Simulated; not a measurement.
**Ta2Si: what a set of calculations says**

Plane-wave DFT with scalar-relativistic PAW potentials. The crystal relaxes under PBE to I4/mcm with a = 6.193 Å, c = 5.083 Å, 16.24 Å³/atom. No spin polarisation. Whether it is the stable form of this composition wasn't checked.

```cif
data_structure
_symmetry_space_group_name_H-M 'I4/mcm'
_symmetry_Int_Tables_number 140
_cell_length_a 6.1927
_cell_length_b 6.1927
_cell_length_c 5.0825
_cell_angle_alpha 90.000
_cell_angle_beta 90.000
_cell_angle_gamma 90.000
_cell_volume 194.91
loop_
_atom_site_label
_atom_site_type_symbol
_atom_site_symmetry_multiplicity
_atom_site_Wyckoff_symbol
_atom_site_fract_x
_atom_site_fract_y
_atom_site_fract_z
_atom_site_occupancy
Ta1 Ta 8 h 0.33668 0.16332 0.50000 1
Si1 Si 4 a 0.00000 0.00000 0.25000 1
```

Each line comes from a run of its own, at the level named and at that level's relaxed cell.

- Compression. PBEsol: B0 = 227 GPa, B' = 4.0.
- Elasticity. PBEsol: B = 227, G = 121, E = 308 GPa, ν = 0.27 (Hill).
- Under pressure. PBEsol: at 40 GPa the volume is 87.4 % of its rest value, relaxed within the start's symmetry (group found there: I4/mcm).

All values are for 0 K without zero-point motion.

Spin–orbit coupling is left out, which can shift energies with elements as heavy as these.

Cost: 16 of the runs behind this (inputs of 6 atoms) needed 72 s to 17 min of wall time each (median 89 s), on 1 to 2 threads of AMD EPYC (Zen 3) or Arm Neoverse V1. For example: PBE cell relaxation, 77 s on 2 threads; PBEsol elastic-constant run, 17 min on 2 threads. This isn't a like-for-like benchmark. The hosts were shared, and the program was a development build.
